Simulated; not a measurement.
What DFT gives for MgTi₂O₄

```
CELL_PARAMETERS angstrom
0.00000 4.26370 4.26370
4.26370 0.00000 4.26370
4.26370 4.26370 0.00000
ATOMIC_POSITIONS crystal
O 0.37500 0.37500 0.37500
O 0.37500 0.87500 0.87500
O 0.37500 0.37500 0.87500
O 0.87500 0.37500 0.87500
O 0.87500 0.37500 0.37500
O 0.87500 0.87500 0.87500
O 0.37500 0.87500 0.37500
O 0.87500 0.87500 0.37500
Ti 0.62500 0.62500 0.62500
Ti 0.12500 0.62500 0.62500
Ti 0.62500 0.62500 0.12500
Ti 0.62500 0.12500 0.62500
Mg 0.00000 0.00000 0.00000
Mg 0.25000 0.25000 0.25000
```

Single point with r2SCAN, no spin polarisation. Cutoff 500 eV, PAW datasets, 7×7×7 Γ-centred k mesh, fermi-dirac filling (width 0.1 eV).

Task: Is there a gap?

Result: It is a metal, with about 8.6 states/eV a cell as the mean within 0.25 eV of the Fermi level, mostly Ti d (87 %) and O p (12 %).

Task: Is the cell too large or too small?

Result: The pressure is -8.4 GPa (compression positive), so with the atoms held at these fractions the cell would first shrink; the forces are large, so a full relaxation may end otherwise.

Task: Give the Bader charges.

Result: Bader charges in e: Mg +1.74, Ti +2.00, O -1.43. In the mean Ti gives up most and O takes most.

Task: Describe some of the short contacts.

Result: O–Mg at 1.85 Å: least valence density 0.47 e/Å³ and ELF 0.12 there. O–Ti at 2.13 Å: least valence density 0.46 e/Å³ and ELF 0.16 there. These are pseudo-fields; inside the PAW spheres they differ from the all-electron ones.

Task: Where is the largest force?

Result: The largest is on O2 (and as large on other atoms): 3.34 eV/Å, components (-1.93, 1.93, 1.93). It makes 180° with the line to a nearest neighbour, Mg13 at 1.85 Å, pointing away from it.

Origin: a database entry at a rescaled volume. Caveats: many states at the Fermi level without spin polarisation, so a magnetic state may lie lower; correlation that this level lacks may open a gap in such a compound; forces this large suggest misplaced atoms in the database entry; atoms or cell far from equilibrium.

Run time: the run behind this (14 atoms in its input) needed 3.1 min of wall time on one thread (processor not recorded). The program was a development build.
